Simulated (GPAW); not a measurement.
# SiRu (Pm-3m) in GPAW: further runs

One crystal, SiRu, is run at these levels: r2SCAN, PBEsol, LDA; tasks: band structure.

Everything below comes from runs of GPAW 26.7.0. Logs are shortened: lines on timing, memory, paths and dates and some standing lists are left out, and cuts for length are marked. The log counts tension as positive stress, the text compression.

## Step 1: Starting point

The structure is cubic, space group Pm-3m (No. 221). Conventional cell: a = 2.916 Å, b = 2.916 Å, c = 2.916 Å, α = 90.00°, β = 90.00°, γ = 90.00°. Ru (site symmetry m-3m) is surrounded by 8 Si at 2.53 Å. Around Si (site symmetry m-3m) lie 8 Ru at 2.53 Å.

The cell comes from a database or a generator and needn't be the stable form of this composition.

## Step 2: Band structure, r2SCAN, spin-orbit coupling, no magnetisation

Contents of run.py:

```python
import numpy as np
from ase import Atoms
from ase.dft.bandgap import bandgap
from ase.io import write
from ase.units import GPa
from gpaw import GPAW, PW
from gpaw.spinorbit import soc_eigenstates

atoms = Atoms(['Ru', 'Si'],
              cell=[[2.91612407, 0.0, 0.0],
                    [0.0, 2.91612407, 0.0],
                    [0.0, 0.0, 2.91612407]],
              scaled_positions=[[0.0, 0.0, 0.0],
                                [0.5, 0.5, 0.5]],
              pbc=True)

calc = GPAW(mode=PW(600),
            xc='MGGA_X_R2SCAN+MGGA_C_R2SCAN',
            kpts={'size': (9, 9, 9), 'gamma': True},
            occupations={'name': 'fermi-dirac', 'width': 0.05},
            nbands=20,
            convergence={'density': 1e-05, 'energy': 1e-05},
            maxiter=150,
            txt='gpaw.txt')
atoms.calc = calc
energy = atoms.get_potential_energy()
forces = atoms.get_forces()
stress = atoms.get_stress()
calc.write('gs.gpw')
write('result.traj', atoms)
print(f'Energy: {energy:.6f} eV')
print('Forces (eV/A):')
print(forces.round(4))
print('Stress (GPa):', (stress / GPa).round(3))
print('Fermi level:', round(calc.get_fermi_level(), 4), 'eV')
print(f'Gap: {bandgap(calc)[0]:.4f} eV, direct: {bandgap(calc, direct=True)[0]:.4f} eV')

path = atoms.cell.bandpath('GXMGRX,MR', npoints=80, eps=1e-4)
bs_calc = calc.fixed_density(kpts=path, symmetry='off', nbands=30,
                             convergence={'bands': 'CBM+6.0', 'eigenstates': 1e-6}, txt='bands.txt')
bs = bs_calc.band_structure()
bs.write('bs.json')
print(f'Gap on the path: {bandgap(bs_calc)[0]:.4f} eV')

soc = soc_eigenstates(bs_calc, theta=90, phi=45, ignore_xc_potential=True)
np.savetxt('soc_bands.dat', soc.eigenvalues(), fmt='%.4f')
mesh = soc_eigenstates('gs.gpw', theta=90, phi=45, ignore_xc_potential=True)
np.savetxt('soc_mesh.dat', mesh.eigenvalues(), fmt='%.4f')
print('Fermi level with spin-orbit coupling:', round(mesh.fermi_level, 4), 'eV')
```

Potentials or basis: GPAW PAW data sets (gpaw-data 1.2.1), pw.

On the command line:

```sh
$ OMP_NUM_THREADS=1 python run.py
```

gpaw.txt:

```text
__  _  _
 | _ |_)|_||  |
 |__||  | ||/\| - 26.7.0

Input parameters:
  mode=PW(ecut=600.0),
  convergence={'density': 1e-05, 'energy': 1e-05},
  kpts=MonkhorstPack(size=(9, 9, 9), gamma=True),
  maxiter=150,
  nbands=20,
  occupations=Occupations(name='fermi-dirac', width=0.05),
  xc=XC(name='MGGA_X_R2SCAN+MGGA_C_R2SCAN')

Diagonalizing LCAO Hamiltonian
Converting LCAO to pw mode
   .------.
  /|      |
 * |      |
 | | Si   |
 | .------.
 |/      /
 Ru-----*

Atoms  # Å, Bohr magnetons
|   | symbol |        x |        y |        z |    initial magnetic moments |
|---|--------|----------|----------|----------|-----------------------------|
| 0 |     Ru | 0.000000 | 0.000000 | 0.000000 | ( 0.0000,  0.0000,  0.0000) |
| 1 |     Si | 1.458062 | 1.458062 | 1.458062 | ( 0.0000,  0.0000,  0.0000) |

Unit cell  # Å
| periodic |        x |        y |        z |  lengths |    angles |
|----------|----------|----------|----------|----------|-----------|
|      yes | 2.916124 | 0.000000 | 0.000000 | 2.916124 | 90.000000 |
|      yes | 0.000000 | 2.916124 | 0.000000 | 2.916124 | 90.000000 |
|      yes | 0.000000 | 0.000000 | 2.916124 | 2.916124 | 90.000000 |

Number of symmetries: 48
Symmetry operations  # r_c * U_cc + t_c -> r_c
|    | kind |            matrix            |
|----|------|------------------------------|
|  0 |  E   |  1, 0, 0,  0, 1, 0,  0, 0, 1 |
|  1 |  σ   |  1, 0, 0,  0, 1, 0,  0, 0,-1 |
|  2 |  σ   |  1, 0, 0,  0, 0, 1,  0, 1, 0 |
|  3 |  C4  |  1, 0, 0,  0, 0, 1,  0,-1, 0 |
|  4 |  C4  |  1, 0, 0,  0, 0,-1,  0, 1, 0 |
|  5 |  σ   |  1, 0, 0,  0, 0,-1,  0,-1, 0 |
|  6 |  σ   |  1, 0, 0,  0,-1, 0,  0, 0, 1 |
|  7 |  C2  |  1, 0, 0,  0,-1, 0,  0, 0,-1 |
|  8 |  σ   |  0, 1, 0,  1, 0, 0,  0, 0, 1 |
|  9 |  C2  |  0, 1, 0,  1, 0, 0,  0, 0,-1 |
| 10 |  C3  |  0, 1, 0,  0, 0, 1,  1, 0, 0 |
| 11 |  S6  |  0, 1, 0,  0, 0, 1, -1, 0, 0 |
| 12 |  S6  |  0, 1, 0,  0, 0,-1,  1, 0, 0 |
| 13 |  C3  |  0, 1, 0,  0, 0,-1, -1, 0, 0 |
| 14 |  C4  |  0, 1, 0, -1, 0, 0,  0, 0, 1 |
| 15 |  S4  |  0, 1, 0, -1, 0, 0,  0, 0,-1 |
| 16 |  C3  |  0, 0, 1,  1, 0, 0,  0, 1, 0 |
| 17 |  S6  |  0, 0, 1,  1, 0, 0,  0,-1, 0 |
| 18 |  σ   |  0, 0, 1,  0, 1, 0,  1, 0, 0 |
| 19 |  C4  |  0, 0, 1,  0, 1, 0, -1, 0, 0 |
| 20 |  C2  |  0, 0, 1,  0,-1, 0,  1, 0, 0 |
| 21 |  S4  |  0, 0, 1,  0,-1, 0, -1, 0, 0 |
| 22 |  S6  |  0, 0, 1, -1, 0, 0,  0, 1, 0 |
| 23 |  C3  |  0, 0, 1, -1, 0, 0,  0,-1, 0 |
| 24 |  S6  |  0, 0,-1,  1, 0, 0,  0, 1, 0 |
| 25 |  C3  |  0, 0,-1,  1, 0, 0,  0,-1, 0 |
| 26 |  C4  |  0, 0,-1,  0, 1, 0,  1, 0, 0 |
| 27 |  σ   |  0, 0,-1,  0, 1, 0, -1, 0, 0 |
| 28 |  S4  |  0, 0,-1,  0,-1, 0,  1, 0, 0 |
| 29 |  C2  |  0, 0,-1,  0,-1, 0, -1, 0, 0 |
| 30 |  C3  |  0, 0,-1, -1, 0, 0,  0, 1, 0 |
| 31 |  S6  |  0, 0,-1, -1, 0, 0,  0,-1, 0 |
| 32 |  C4  |  0,-1, 0,  1, 0, 0,  0, 0, 1 |
| 33 |  S4  |  0,-1, 0,  1, 0, 0,  0, 0,-1 |
| 34 |  S6  |  0,-1, 0,  0, 0, 1,  1, 0, 0 |
| 35 |  C3  |  0,-1, 0,  0, 0, 1, -1, 0, 0 |
| 36 |  C3  |  0,-1, 0,  0, 0,-1,  1, 0, 0 |
| 37 |  S6  |  0,-1, 0,  0, 0,-1, -1, 0, 0 |
| 38 |  σ   |  0,-1, 0, -1, 0, 0,  0, 0, 1 |
| 39 |  C2  |  0,-1, 0, -1, 0, 0,  0, 0,-1 |
| 40 |  σ   | -1, 0, 0,  0, 1, 0,  0, 0, 1 |
| 41 |  C2  | -1, 0, 0,  0, 1, 0,  0, 0,-1 |
| 42 |  C2  | -1, 0, 0,  0, 0, 1,  0, 1, 0 |
| 43 |  S4  | -1, 0, 0,  0, 0, 1,  0,-1, 0 |
| 44 |  S4  | -1, 0, 0,  0, 0,-1,  0, 1, 0 |
| 45 |  C2  | -1, 0, 0,  0, 0,-1,  0,-1, 0 |
| 46 |  C2  | -1, 0, 0,  0,-1, 0,  0, 0, 1 |
| 47 |  i   | -1, 0, 0,  0,-1, 0,  0, 0,-1 |

BZ-sampling:
  Number of BZ points: 729
  Number of IBZ points: 35

  Monkhorst-Pack size: [9, 9, 9]
  Monkhorst-Pack shift: [0, 0, 0]

K-points  # in reciprocal-cell coordinates
|     |                                coordinates |     weight |
|-----|--------------------------------------------|------------|
|   0 | (  0.00000000,   0.00000000,   0.00000000) | 0.00137174 |
|   1 | (  0.11111111,   0.00000000,   0.00000000) | 0.00823045 |
|   2 | (  0.11111111,   0.11111111,   0.00000000) | 0.01646091 |
|   3 | (  0.11111111,   0.11111111,   0.11111111) | 0.01097394 |
|   4 | (  0.22222222,   0.00000000,   0.00000000) | 0.00823045 |
|   5 | (  0.22222222,   0.11111111,   0.00000000) | 0.03292181 |
|   6 | (  0.22222222,   0.11111111,   0.11111111) | 0.03292181 |
|   7 | (  0.22222222,   0.22222222,   0.00000000) | 0.01646091 |
|   8 | (  0.22222222,   0.22222222,   0.11111111) | 0.03292181 |
|   9 | (  0.22222222,   0.22222222,   0.22222222) | 0.01097394 |
| ... |                                            |            |
|  34 | (  0.44444444,   0.44444444,   0.44444444) | 0.01097394 |

Plane wave coefficients: 849
Cutoff: 600.0 eV

Spin-components: 1 (collinear spins)
Bands:           20
Projectors:      11
Spin-degeneracy: 2
Datatype:        complex128

Parallelization:
  kpt:    1
  domain: 1
  band:   1

Density:
  Valence electrons: 20.0
  Components: 1
  Grid points: [18 18 18]
  Charge: 0.0  # |e|

Potential:
  Grid points: [18 18 18]

species:
  Ru:
    name:    Ruthenium
    Z:       44.0
    valence: 16
    core:    28
    charge:  0.0  # [|e|]
    compensation charges:
      type: gauss
      rc: 0.39  # [Å]
      lmax: 2
    cutoffs:
      filter: 2.16  # [Å]
      core: 1.30  # [Å]
    projectors
    | kind |    occ | energy [eV] | rcut [Å] |
    |------|--------|-------------|----------|
    |   4s |  2.000 |     -76.316 |    1.281 |
    |   5s |  1.000 |      -4.236 |    1.281 |
    |   4p |  6.000 |     -46.423 |    1.286 |
    |   5p |  0.000 |      -0.913 |    1.286 |
    |   4d |  7.000 |      -5.203 |    1.254 |
    |    d |        |      22.008 |    1.254 |

    Using partial waves for Ru as LCAO basis

  Si:
    name:    Silicon
    Z:       14.0
    valence: 4
    core:    10
    charge:  0.0  # [|e|]
    compensation charges:
      type: gauss
      rc: 0.33  # [Å]
      lmax: 2
    cutoffs:
      filter: 1.86  # [Å]
      core: 2.06  # [Å]
    projectors
    | kind |    occ | energy [eV] | rcut [Å] |
    |------|--------|-------------|----------|
    |   3s |  2.000 |     -10.812 |    1.058 |
    |   3p |  2.000 |      -4.081 |    1.058 |
    |    s |        |      16.399 |    1.058 |
    |    p |        |      23.130 |    1.058 |
    |    d |        |       0.000 |    1.058 |

    Using partial waves for Si as LCAO basis

Reference energy: -131131.469233  # eV

eigensolver:
  PPCG
  Converge bands: occupied
  niter=2

density mixing:
  MSR1-Mixer
  Pratt-step length: 0.05
  Maximum mixing coefficient: 0.75
  Old densities: 10
  SVD Regularization: 0.005
  Good broyden scale: 1.0
  Trust region scale: 1.0
  Backstep threshold: 4.0
  History deletion threshold: 6.0
  Fourier metric: weight=20.0, sigma=0.015

occupation numbers:
  Fermi-Dirac:
    width: 0.0500  # eV

poisson solver:
  ecut: 4800.0  # eV

xc functional:
  name: MGGA_X_R2SCAN+MGGA_C_R2SCAN with 2 nearest neighbor stencil

convergence criteria:
- Maximum integral of absolute [dens]ity change: 1e-05 electrons / valence electron
- Maximum [total energy] change in last 3 cyles: 1e-05 eV / valence electron
- Maximum integral of absolute [eigenst]ate change: 4e-08 eV^2 / valence electron
maximum number of iterations: 150

SCF iterations
|iter     | |      energy | eigst |  dens |
|---------|-|-------------|-------|-------|
|iter:   1| |  -36.600707 | +0.53 |       |
|iter:   2| |  -31.829598 | -1.65 | -1.07 |
|iter:   3| |  -31.453998 | -1.93 | -1.15 |
|iter:   4| |  -31.462704 | -2.76 | -1.55 |
|iter:   5| |  -31.473011 | -2.91 | -1.87 |
|iter:   6| |  -31.473637 | -4.76 | -2.70 |
|iter:   7| |  -31.473804 | -4.96 | -3.04 |
|iter:   8| |  -31.473802c| -7.33 | -4.07 |
|iter:   9| |  -31.473802c| -8.28c| -4.66 |
|iter:  10| |  -31.473802c| -9.20c| -5.61c|

Converged in 10 steps
Energy contributions relative to reference atoms: (reference = -131131.469233)

Energy contributions:
  Kinetic:          -0.190150
  Coulomb:          -0.037652
  Zero:             -0.328430
  External:          0.000000
  Xc:              -30.915902
  Entropy:          -0.003337
  Spinorbit:         0.000000
  ----------------------------
  Free energy:     -31.475470
  Extrapolated:    -31.473802

dipole moment: (-10.130629, -10.130629, -10.130629)  # |e|*Ang

Fermi level: 13.403
Eigenvalues  # (at kpt = [0.000, 0.000, 0.000])
| band index |      eig [eV] | occ [0-2] |
|------------|---------------|-----------|
|          0 |       -61.796 |     2.000 |
|        ... |               |           |
|          2 |       -30.976 |     2.000 |
|          3 |       -30.976 |     2.000 |
|          4 |        -0.598 |     2.000 |
|          5 |         7.971 |     2.000 |
|          6 |         7.971 |     2.000 |
|          7 |        12.287 |     2.000 |
[... 8 lines left out ...]
|         16 |        33.740 |     0.000 |
|         17 |        33.741 |     0.000 |
|        ... |               |           |
|         19 |        33.741 |     0.000 |

No gap
No difference between direct/indirect transitions

Forces  # eV/Ang
|        x |        y |        z |
|----------|----------|----------|
| -0.00000 | -0.00000 | -0.00000 |  # Ru   0
| -0.00000 | -0.00000 |  0.00000 |  # Si   1

Stress tensor  # eV/Ang^3
|         x |         y |         z |
|-----------|-----------|-----------|
| -0.013868 |  0.000000 |  0.000000 |
|  0.000000 | -0.013868 |  0.000000 |
|  0.000000 |  0.000000 | -0.013868 |

# Writing to gs.gpw (mode='')
```

Wall time 1.8 min (1 thread of AMD EPYC 7R43 (Zen 3), shared host); peak memory 0.38 GiB.

Results:

| Quantity | Value |
| --- | --- |
| Free energy | -31.4755 eV |
| Pressure | 2.2 GPa |
| Band gap along the path | none (metal or under the smearing width) |

Levels at the corners of the path, in eV from the Fermi level:
| point | band 18 | band 19 | band 20 | band 21 | band 22 | band 23 |
| --- | --- | --- | --- | --- | --- | --- |
| Γ | -1.18 | -0.96 | -0.96 | 2.58 | 2.58 | 2.85 |
| X | -3.58 | -0.75 | -0.75 | 1.18 | 1.18 | 5.53 |
| M | -2.82 | -2.71 | -2.71 | 0.65 | 0.65 | 3.50 |
| Γ | -1.18 | -0.96 | -0.96 | 2.58 | 2.58 | 2.85 |
| R | 0.76 | 0.76 | 0.76 | 2.46 | 2.46 | 3.05 |
| X | -3.58 | -0.75 | -0.75 | 1.18 | 1.18 | 5.53 |
| M | -2.82 | -2.71 | -2.71 | 0.65 | 0.65 | 3.50 |
| R | 0.76 | 0.76 | 0.76 | 2.46 | 2.46 | 3.05 |

Caveat: spin-orbit coupling was added after a scalar SCF, so levels and gaps hold it while energy, forces, pressure and moments don't; this program's spin-orbit splittings come out too wide for heavy elements; the PAW data sets were made with another functional, which shifts forces and pressure a little.

## Step 3: Band structure, PBEsol

run.py: that of step 2 with these lines changed.

```diff
@@ -1,2 +1 @@
-import numpy as np
 from ase import Atoms
@@ -5,4 +4,5 @@
 from ase.units import GPa
-from gpaw import GPAW, PW
-from gpaw.spinorbit import soc_eigenstates
+from gpaw import GPAW, PW, setup_paths
+
+setup_paths.insert(0, '.')
 
@@ -17,3 +17,3 @@
 calc = GPAW(mode=PW(600),
-            xc='MGGA_X_R2SCAN+MGGA_C_R2SCAN',
+            xc='PBEsol',
             kpts={'size': (9, 9, 9), 'gamma': True},
@@ -37,3 +37,3 @@
 
-path = atoms.cell.bandpath('GXMGRX,MR', npoints=80, eps=1e-4)
+path = atoms.cell.bandpath('GXMGRX,MR', npoints=100, eps=1e-4)
 bs_calc = calc.fixed_density(kpts=path, symmetry='off', nbands=30,
@@ -43,7 +43 @@
 print(f'Gap on the path: {bandgap(bs_calc)[0]:.4f} eV')
-
-soc = soc_eigenstates(bs_calc, theta=90, phi=45, ignore_xc_potential=True)
-np.savetxt('soc_bands.dat', soc.eigenvalues(), fmt='%.4f')
-mesh = soc_eigenstates('gs.gpw', theta=90, phi=45, ignore_xc_potential=True)
-np.savetxt('soc_mesh.dat', mesh.eigenvalues(), fmt='%.4f')
-print('Fermi level with spin-orbit coupling:', round(mesh.fermi_level, 4), 'eV')
```

Potentials or basis: PAW data sets generated in the run's folder for this functional, pw.

On the command line:

```sh
$ gpaw-setup -f PBEsol Ru Si
$ OMP_NUM_THREADS=1 python run.py
```

Wall time 67 s (1 thread of Intel Xeon at 2.50GHz (Skylake/Cascade Lake), shared host); peak memory 0.22 GiB.

It converged, with:

```yaml
Free_energy: -17.5070 eV
Pressure: -0.2 GPa
Band_gap_along_the_path: none (metal or under the smearing width)
```

Levels at the corners of the path, in eV from the Fermi level:
```
point  band 7  band 8  band 9  band 10  band 11  band 12  band 13  band 14
    Γ   -5.20   -0.93   -0.93    -0.93     2.61     2.61     2.61     9.35
    X   -4.21   -3.36   -3.36    -0.59     1.10     5.39     8.86     8.86
    M   -4.30   -4.30   -2.52    -2.52     0.60     3.28     4.38     5.96
    Γ   -5.20   -0.93   -0.93    -0.93     2.61     2.61     2.61     9.35
    R   -7.13   -3.24    0.70     0.70     2.75     2.75     2.75     6.43
    X   -4.21   -3.36   -3.36    -0.59     1.10     5.39     8.86     8.86
    M   -4.30   -4.30   -2.52    -2.52     0.60     3.28     4.38     5.96
    R   -7.13   -3.24    0.70     0.70     2.75     2.75     2.75     6.43
```

## Step 4: Band structure, LDA

run.py: that of step 3 with these lines changed.

```diff
@@ -4,5 +4,3 @@
 from ase.units import GPa
-from gpaw import GPAW, PW, setup_paths
-
-setup_paths.insert(0, '.')
+from gpaw import GPAW, PW
 
@@ -17,3 +15,3 @@
 calc = GPAW(mode=PW(600),
-            xc='PBEsol',
+            xc='LDA',
             kpts={'size': (9, 9, 9), 'gamma': True},
```

Potentials or basis: the program's PAW data sets (release 1.2.1) made for this functional, pw.

On the command line:

```sh
$ OMP_NUM_THREADS=1 python run.py
```

Run time: 57 s. Hardware: 1 thread of Intel Xeon at 2.50GHz (Skylake/Cascade Lake), shared host; peak memory 0.22 GiB.

It converged, with:

| Item | Value |
| --- | --- |
| Free energy | -18.2613 eV |
| Pressure | -5.3 GPa |
| Band gap along the path | none (metal or under the smearing width) |

Levels at the corners of the path, in eV from the Fermi level:
```csv
point,band 6,band 7,band 8,band 9,band 10,band 11,band 12,band 13,band 14
Γ,-5.19,-5.19,-0.93,-0.93,-0.93,2.58,2.58,2.58,9.41
X,-8.34,-4.22,-3.36,-3.36,-0.59,1.08,5.46,8.77,8.77
M,-4.60,-4.26,-4.26,-2.52,-2.52,0.59,3.23,4.36,5.86
Γ,-5.19,-5.19,-0.93,-0.93,-0.93,2.58,2.58,2.58,9.41
R,-7.11,-7.11,-3.32,0.69,0.69,2.78,2.78,2.78,6.43
X,-8.34,-4.22,-3.36,-3.36,-0.59,1.08,5.46,8.77,8.77
M,-4.60,-4.26,-4.26,-2.52,-2.52,0.59,3.23,4.36,5.86
R,-7.11,-7.11,-3.32,0.69,0.69,2.78,2.78,2.78,6.43
```

## Step 5: The reference run

An earlier run on the cell as given: functional PBEsol; potentials or basis PAW data sets generated in the run's folder for this functional; cutoff 600 eV; basis pw; k mesh 9 × 9 × 9; occupations fermi-dirac, width 0.05 eV; no spin polarisation.

- Pressure: -0.2 GPa
- Band gap on the k mesh: none (metal or under the smearing width)

## Step 6: Summary

| task | level | potentials or basis | spin | band path | band points | spin axis theta (degrees) | spin axis phi (degrees) | pressure (GPa) |
| --- | --- | --- | --- | --- | --- | --- | --- | --- |
| band structure | r2SCAN | GPAW PAW data sets (gpaw-data 1.2.1), pw | SOC, no magnetisation | GXMGRX,MR | 80 | 90 | 45 | 2.2 |
| band structure | PBEsol | PAW data sets generated in the run's folder for this functional, pw | off | GXMGRX,MR | 100 | - | - | -0.2 |
| band structure | LDA | the program's PAW data sets (release 1.2.1) made for this functional, pw | off | GXMGRX,MR | 100 | - | - | -5.3 |
| single point | PBEsol | PAW data sets generated in the run's folder for this functional, pw | off | - | - | - | - | -0.2 |

Alike in all rows: cell as given; k mesh 9 × 9 × 9; cutoff (eV) 600; smearing fermi-dirac 0.05 eV.

Caveats: spin-orbit coupling was added after a scalar SCF, so levels and gaps hold it while energy, forces, pressure and moments don't (some runs); this program's spin-orbit splittings come out too wide for heavy elements (some runs); the PAW data sets were made with another functional, which shifts forces and pressure a little (some runs).

Absolute energies hang on the potentials; compare differences alone.
